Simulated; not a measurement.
The calculation used DFT PBEsol, scalar-relativistic, plane waves, PAW. Settings: cutoff 420 eV, Γ-centred meshes no coarser than 0.19 Å⁻¹ for metals and 0.3 Å⁻¹ for insulators (2π included), Gaussian smearing.

All energies are static (0 K, no zero-point motion). Larger cells and other orderings weren't all tried, so the list isn't exhaustive. For metals, differences of a few meV/atom aren't resolved. Spin–orbit coupling is left out. No run is spin-polarised.

16 distinct structures were compared, and only named types are asked about.

Problem. Which is lower for Pb, the hcp or the beta-tin structure, and by how much?

Solution. The hcp structure, by 132 meV/atom. It takes 29.9 Å³/atom against 31.2.

Problem. Which is lower for Pb, the bcc or the omega structure, and by how much?

Solution. The bcc structure, by 13 meV/atom. It takes 29.9 Å³/atom against 30.1.

Problem. Which is lower for Pb, the omega or the fcc structure, and by how much?

Solution. The fcc structure, by 55 meV/atom. It takes 30.0 Å³/atom against 30.1.

Time and hardware: 29 of the runs behind this (PBEsol cell relaxation) took 2 s to 7.6 min of wall time each (median 39 s), on 1 to 4 threads of various AMD EPYC, Arm Neoverse and Intel Xeon processors (where recorded). Some hosts were shared with other jobs. The program was a development build.
